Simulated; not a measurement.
## What DFT gives for NaPPdS₄

```
CELL_PARAMETERS angstrom
0.00000 7.40277 0.00000
7.40277 0.00000 0.00000
3.70139 3.70139 -6.19522
ATOMIC_POSITIONS crystal
S 0.29176 0.49100 0.71724
S 0.49100 0.99100 0.71724
S 0.99100 0.79176 0.71724
S 0.79176 0.29176 0.71724
S 0.20824 0.70824 0.28276
S 0.00900 0.20824 0.28276
S 0.50900 0.00900 0.28276
S 0.70824 0.50900 0.28276
Pd 0.00000 0.50000 0.00000
Pd 0.50000 0.00000 0.00000
P 0.25000 0.75000 0.50000
P 0.75000 0.25000 0.50000
Na 0.25000 0.25000 0.50000
Na 0.75000 0.75000 0.50000
```

The numbers come from plane-wave PAW DFT: PBE, no spin polarisation, 420 eV, 4×4×4 Γ-centred k points, fermi-dirac occupations (width 0.1 eV). Nothing was relaxed.

(1) What does the stress say?

(2) What is the band gap?

(3) Which element gives electrons and which takes them?

(4) Is it stable against the elements?

Origin: a database entry at a rescaled volume.

Results:

(1) The pressure is 0.1 GPa (compression positive), so with the atoms held at these fractions the cell is close to zero pressure.

(2) The gap is 1.12 eV, indirect (the least direct gap found is 1.34 eV). A semilocal functional usually gives too small a gap.

(3) Bader charges in e: Na +0.87, P +1.24, Pd +0.34, S -0.61. In the mean P gives up most and S takes most.

(4) -0.58 eV an atom against the elements' usual phases (free molecules for gases, crystals otherwise, with no correction for O₂ or N₂), so it is bound against them; other compounds may still compete. Relaxing would lower it.

The run behind this (14 atoms in its input) took 2.2 min of wall time on one thread (processor not recorded). The program was a development build.
